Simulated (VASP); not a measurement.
LaZn5:

```xyz
6
Lattice="5.4654 0.0000 0.0000 -2.7327 4.7332 0.0000 0.0000 0.0000 4.2574" Properties=species:S:1:pos:R:3 pbc="T T T"
La    0.0000    0.0000    0.0000
Zn    0.0000    3.1555    0.0000
Zn    2.7327    1.5777    0.0000
Zn    2.7327    0.0000    2.1287
Zn    1.3663    2.3666    2.1287
Zn   -1.3663    2.3666    2.1287
```

- Program: VASP 6.6.1
- Task: relaxation of cell and atoms
- Functional: PBEsol
- Potentials or basis: VASP PAW PBE potentials, release 64 (La, Zn)
- Cutoff: 520 eV
- k mesh: 9 × 9 × 8
- Occupations: gaussian, width 0.1 eV
- Spin: no spin polarisation

At the start: pressure -3.7 GPa; volume 18.36 Å³/atom.

How do energy, volume and symmetry change on relaxing?

Over 3 steps the energy falls by 11.0 meV/atom and the volume is 17.45 Å³/atom (-4.9 %); space group P6/mmm (No. 191, to 0.05 Å).

Step by step:
```tsv
step	energy change (eV)	largest force (eV/Å)	pressure (GPa)	volume (Å³)
1	0.0000	0.0000	-3.70	110.13
2	-0.0625	0.0000	1.02	103.51
3	-0.0660	0.0000	0.03	104.71
```

Final structure:
```yaml
crystal:
  lattice:
    - [5.37232, 0.00000, 0.00000]
    - [-2.68616, 4.65257, 0.00000]
    - [0.00000, 0.00000, 4.18917]
  atoms:
    - { symbol: La, position: [0.00000, 0.00000, 0.00000] }
    - { symbol: Zn, position: [0.33333, 0.66667, 0.00000] }
    - { symbol: Zn, position: [0.66667, 0.33333, 0.00000] }
    - { symbol: Zn, position: [0.50000, 0.00000, 0.50000] }
    - { symbol: Zn, position: [0.50000, 0.50000, 0.50000] }
    - { symbol: Zn, position: [0.00000, 0.50000, 0.50000] }
```

Caveat: the PAW data sets were made with another functional, which shifts forces and pressure a little.

The PBEsol cell relaxation behind this (6 atoms in its input) took 3 min of wall time on 4 MPI ranks of Intel Xeon 6975P-C (Granite Rapids). Launch command: `mpirun -np 4 vasp_std > vasp.out`. The host was shared, so the time is rough.
